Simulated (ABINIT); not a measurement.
Runs of ABINIT 10.8.3 (patched build) on SnAs. It takes space group Fm-3m (No. 225, cubic). The conventional cell has a = 5.681 Å, b = 5.681 Å, c = 5.681 Å, α = 90.00°, β = 90.00°, γ = 90.00°. Sn (site symmetry m-3m) is surrounded by 6 As at 2.84 Å. Around As (site symmetry m-3m) lie 6 Sn at 2.84 Å. 

```tsv
task	level	potentials or basis	spin	k mesh	cutoff (eV)	fine-grid cutoff	dispersion computed by	gap on the mesh (eV)	pressure (GPa)
band structure	SOGGA	JTH PAW PBE v2.0	SOC, no magnetisation	8 × 8 × 8	599	1197.3 eV	-	none	(a)
band structure	PBEsol	JTH PAW PBE v2.0	off	8 × 8 × 8	599	1197.3 eV	-	none	1.4
single point	r2SCAN	JTH PAW PBE v2.0	off	10 × 10 × 10	707	1306.15 eV	-	none	2.7
single point	LDA	JTH PAW LDA v2.0	off	10 × 10 × 10	408	816.342 eV	-	none	-
```

Alike in all rows: cell as given; smearing fermi-dirac 0.05 eV.

Problem. Estimate the missing entries.

Solution. (a) 0.1.

Caveats: the PAW data sets were made with another functional, which shifts forces and pressure a little (some runs); spin-orbit coupling is left out, which moves the levels of the heavy elements (some runs).

A k mesh can miss the band edges, and rows without SOC leave out spin-orbit coupling on As, Sn.

A gap of «none» marks a metal or a gap under the smearing width.

Runs at the PBE level aren't shown here.

Wall time of the runs with 2 atoms in the input: LDA single point, 28 s; PBEsol band structure, 2.7 min; r2SCAN single point, 3 min; SOGGA band structure with spin-orbit coupling, 13 min. They ran on one thread of Arm Neoverse V1. Launch command: `abinit run.abi > log 2>&1`. Each time covers all that its run computed. The hosts were shared with other jobs, which can slow a run.
